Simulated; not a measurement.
Crystal: NiO2.

```
Ni O
1.0
     2.79878    0.00000    0.00000
    -1.39939    2.42382    0.00000
     0.00000    0.00000    4.61827
Ni O
1 2
Cartesian
  0.0000 0.0000 2.3091
  0.0000 1.6159 1.3576
  1.3994 0.8079 3.2607
```

The cell comes from a database or a generator and needn't be the stable form of this composition.

Base run:

| Quantity | Value |
| --- | --- |
| Program | unnamed code |
| Functional | LDA |
| Potentials or basis | all-electron LAPW, scalar-relativistic |
| Cutoff | 440 eV (chosen from the basis error) |
| Basis error allowed | 0.002 eV/atom |
| k mesh | 11 × 11 × 6 |
| Occupations | fermi-dirac, width 0.05 eV |
| Spin | collinear spin, ferromagnetic start |
| Starting moments | [1.0, 0.0, 0.0] μB |

Its results: band gap on the k mesh 0.83 eV, indirect (least direct gap 1.09 eV); pressure -11.0 GPa; net moment 0.00 μB per cell; largest force 0.856 eV/Å.

Task: After a change of settings the same cell gave: band gap on the k mesh 0.97 eV, indirect (least direct gap 1.22 eV); pressure 2.9 GPa; net moment 0.00 μB per cell; largest force 0.044 eV/Å. Which change was it?
A. functional from LDA to PBE
B. functional from LDA to PBEsol
C. functional from LDA to r2SCAN

Result: A.

PBE binds less tightly than LDA, so the same cell stands under more pressure.

Caveats: the starting moments weren't kept.

Wall time of the runs with 3 atoms in the input: PBEsol band structure, 48 s; LDA band structure, 48 s; PBE band structure, 56 s; r2SCAN band structure, 76 s. They ran on 4 threads of Intel Xeon at 2.5 GHz (Skylake/Cascade Lake). The times give a sense of scale, and aren't a controlled comparison. The hosts were shared with other jobs. The program was a development build.
